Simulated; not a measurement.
These are results of an electronic-structure code, DFT PBE, scalar-relativistic, plane waves, PAW, not measurements. All cells share a 420 eV cutoff and Γ-centred k meshes spaced about 0.3 Å⁻¹ or finer (0.25 for metals, 2π included). Collinear spin in cells that started with moments and kept them past the coarse steps, no spin elsewhere.

These are static total energies at zero pressure. All come from trial cells, and lower structures may exist.

Question: Order these relaxed structures of Ag₂O by energy, lowest first, with the energy over the lowest of them.
A.

```
CELL_PARAMETERS angstrom
4.81152 0.00000 0.00000
0.00000 4.81152 0.00000
0.00000 0.00000 4.81152
ATOMIC_POSITIONS crystal
Ag 0.75000 0.75000 0.75000
Ag 0.25000 0.25000 0.75000
Ag 0.25000 0.75000 0.25000
Ag 0.75000 0.25000 0.25000
O 0.00000 0.00000 0.00000
O 0.50000 0.50000 0.50000
```

B.

```
CELL_PARAMETERS angstrom
3.18781 0.00000 0.00000
-1.59390 2.76072 0.00000
0.00000 0.00000 5.00100
ATOMIC_POSITIONS crystal
Ag 0.33333 0.66667 0.78877
Ag 0.66667 0.33333 0.21123
O 0.00000 0.00000 0.50000
```

C.

```
CELL_PARAMETERS angstrom
2.99174 -3.02844 0.00000
2.99174 3.02844 0.00000
-1.86045 0.00000 2.81727
ATOMIC_POSITIONS crystal
Ag 0.50000 0.00000 0.50000
Ag 0.00000 0.50000 0.50000
O 0.00000 0.00000 0.00000
```

D.

```
CELL_PARAMETERS angstrom
3.15364 0.00000 0.00000
-1.57682 2.73113 0.00000
0.00000 0.00000 10.25882
ATOMIC_POSITIONS crystal
Ag 0.66667 0.33333 0.76753
Ag 0.33333 0.66667 0.26753
Ag 0.00000 0.00000 0.97967
Ag 0.00000 0.00000 0.47967
O 0.33333 0.66667 0.62780
O 0.66667 0.33333 0.12780
```

Answer: A (0 meV/atom), C (108 meV/atom), B (127 meV/atom), D (149 meV/atom). Forms: A cuprite type, Pn-3m, no spin; C C2/m, no spin; B anti-cadmium iodide type, P-3m1, no spin; D P6_3mc, moments up to 0.2 μB. Counting O atoms around Ag (those within 1.25 times the shortest such distance or 1.15 times the sum of covalent radii): A has Ag 2; C has Ag 2; B has Ag 3; D has Ag 3.

Another magnetic order may lie lower. With atoms moved at random, Pn-3m came back. Without a clear test, and held by symmetry: C2/m, P-3m1 and P6_3mc. The P-3m1 cell has the structure into which a cell as deposited in COD relaxes. Some structure types and database cells were kept out of the candidates from the start, so a known form may be missing.

Time and hardware: 10 of the runs behind this (PBE cell relaxation; inputs of 3 to 6 atoms) took 3.4 s to 2.2 min of wall time each (median 14 s), on one thread of Intel Xeon 6975P-C (Granite Rapids). Launch command: `dft run input.yaml --threads 1 --pin off --max-ram 2560MiB --backend cpu --events-out ev --progress --plain --runs-dir out`. The hosts were shared, so the times are rough. The program was a development build.
